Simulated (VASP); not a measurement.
Input of a VASP 6.6.1 run:

File INCAR:

```
  ALGO = Fast
  DIPOL = 0.5 0.5 0.500
  EDIFF = 1E-7
  ENCUT = 520
  GGA = PS
  IDIPOL = 3
  ISIF = 2
  ISMEAR = 0
  LASPH = True
  LCHARG = False
  LDIPOL = True
  LREAL = False
  LWAVE = False
  NBANDS = 45
  NELM = 100
  PREC = Accurate
  SIGMA = 0.1
```

Contents of KPOINTS:

```
k-points
0
Gamma
  15 15 1
```

POSCAR

```
Cr
1.0
    2.4371427746      0.0000000000      0.0000000000
   -0.8123809249      2.2977602435      0.0000000000
    0.0000000000      0.0000000000     24.9495937134
Cr
6
Direct
    0.5000000000      0.5000000000      0.3006060975
    0.0000000000      0.0000000000      0.3803636585
    0.5000000000      0.5000000000      0.4601212195
    0.0000000000      0.0000000000      0.5398787805
    0.5000000000      0.5000000000      0.6196363415
    0.0000000000      0.0000000000      0.6993939025
```

Potentials or basis: VASP PAW PBE potentials, release 64 (Cr_pv).

Launch:

```console
$ cat potpaw_PBE.64/Cr_pv/POTCAR > POTCAR
$ mpirun -np 1 vasp_std > vasp.out
```

Estimate the band gap on the k mesh.

none (metal or under the smearing width).

Estimate the largest force.

0.518 eV/Å.

Forces in eV/Å, atoms in the order of the input:
```
Cr   0.000  0.000  0.518
Cr   0.000  0.000 -0.508
Cr   0.000  0.000  0.024
Cr   0.000  0.000 -0.024
Cr   0.000  0.000  0.508
Cr   0.000  0.000 -0.518
```

Caveat: the PAW data sets were made with another functional, which shifts forces and pressure a little; the run has no spin polarisation. Spin polarisation is off, so any magnetic state and its effect on volume and gap are missing.

The PBEsol single point behind this (6 atoms in its input) needed 15 min on one MPI rank of Intel Xeon Platinum 8559C (Emerald Rapids). The host was shared with other jobs.
